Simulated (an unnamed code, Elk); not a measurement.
# Ga: computed DOS

```
Ga
1.0
     2.25535   -3.82240    0.00000
     2.25535    3.82240    0.00000
     0.00000    0.00000    4.51670
Ga
4
Direct
  0.15250 0.84750 0.07850
  0.65250 0.34750 0.42150
  0.84750 0.15250 0.92150
  0.34750 0.65250 0.57850
```

The cell is COD entry 9008562, as deposited and not checked against the literature; nothing was relaxed.

Computed with Elk 11.2.3 with local patches, DFT, PBE, all-electron APW+lo, Dirac cores, scalar-relativistic bands.

The runs use a Γ-centred 9×9×7 k mesh, Fermi–Dirac smearing of 0.0272 eV, R·Kmax = 8 on the mean sphere radius, lmax = 10, no spin polarisation; the unnamed code's LAPW agrees with Elk's plain run of this crystal in finding no gap (where the two part, Elk's levels and gaps are left out).

States per eV and cell, averaged over 0.6 eV, from -5.5 to 3.5 eV, with energies (bin centres) from the Fermi level; empty bins are left out. The partial columns, the largest 4 alone, are parts inside the muffin-tin spheres by angular momentum, or the part between the spheres (interstitial), summed over atoms of an element.

```
E (eV)  total  interstitial  Ga p  Ga s  Ga d
  -5.3   1.33          0.72  0.15  0.43  0.02
  -4.8   1.19          0.64  0.14  0.38  0.02
  -4.2   0.94          0.51  0.13  0.28  0.02
  -3.6   1.05          0.59  0.18  0.26  0.02
  -3.0   1.38          0.81  0.28  0.26  0.03
  -2.4   1.38          0.85  0.33  0.17  0.03
  -1.9   1.88          1.18  0.52  0.15  0.04
  -1.3   1.96          1.22  0.58  0.12  0.04
  -0.7   1.48          0.91  0.44  0.10  0.04
  -0.1   0.66          0.40  0.18  0.05  0.02
   0.5   0.92          0.54  0.21  0.13  0.03
   1.0   2.22          1.30  0.46  0.37  0.09
   1.6   1.84          1.09  0.40  0.26  0.08
   2.2   1.54          0.92  0.36  0.20  0.07
   2.8   1.94          1.16  0.46  0.23  0.09
   3.3   1.78          1.07  0.44  0.18  0.09
```

(1) Which of the resolved shells contributes most within 0.3 eV of the Fermi level?

Results:

(1) Ga p, with 27 % of all states there; Ga s follows with 9 %.

Wall time of the runs with 4 atoms in the input: unnamed code, 3.9 min on one thread of Intel Xeon Platinum 8488C (Sapphire Rapids). The hosts were shared with other jobs. The unnamed code was a development build.
